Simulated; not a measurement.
The system is In.

```
CELL_PARAMETERS angstrom
-1.88253 1.88253 1.88253
1.88253 -1.88253 1.88253
1.88253 1.88253 -1.88253
ATOMIC_POSITIONS crystal
In 0.00000 0.00000 0.00000
```

This isn't the form of In at room conditions, which is tetragonal.

| Item | Value |
| --- | --- |
| Program | unnamed code |
| Task | relaxation of cell and atoms |
| Functional | RPBE |
| Dispersion | D3(BJ) |
| Potentials or basis | built-in PAW |
| Cutoff | 420 eV (not typed: the program's choice for these potentials) |
| k mesh | 10 × 10 × 10 |
| Occupations | fermi-dirac, width 0.05 eV |
| Spin | no spin polarisation |

At the start: volume 26.69 Å³/atom.

Q: How do energy, volume and symmetry change on relaxing?

A: It ends after 8 steps and the volume is 20.24 Å³/atom (-24.1 %); space group Im-3m (No. 229, to 0.05 Å).

Step by step:
| step | energy change (eV) | largest force (eV/Å) | volume (Å³) |
| --- | --- | --- | --- |
| 1 | 0.0000 | 0.0000 | 26.69 |
| 2 | -0.3012 | 0.0000 | 22.97 |
| 3 | -0.3917 | 0.0000 | 19.62 |
| 4 | -0.3981 | 0.0000 | 20.43 |
| 5 | -0.3987 | 0.0000 | 20.26 |
| 6 | -0.3971 | 0.0000 | 20.26 |
| 7 | -0.3971 | 0.0000 | 20.24 |
| 8 | -0.3971 | 0.0000 | 20.24 |

Final structure:
```xyz
1
Lattice="-1.7169 1.7169 1.7169 1.7169 -1.7169 1.7169 1.7169 1.7169 -1.7169" Properties=species:S:1:pos:R:3 pbc="T T T"
In    0.0000    0.0000    0.0000
```

Caveat: the volume moved by over 15 %; the plane-wave basis is chosen anew once the cell has moved, so the energies of steps on either side of that aren't comparable; pairwise dispersion overbinds metals, which lowers pressure and volume; the PAW data sets come from PBE, with cores solved anew for the run's functional, which leaves a small shift of forces and pressure.

Run time: the RPBE+D3(BJ) cell relaxation behind this took 4.7 s of wall time on 2 threads of Arm Neoverse V1, with a peak memory of 0.29 GiB. The command was `dft run input.yaml --threads 2 --pin off --max-ram 5632MiB --backend cpu --events-out ev --progress --plain --runs-dir out`. The host was shared, and the program was a development build.
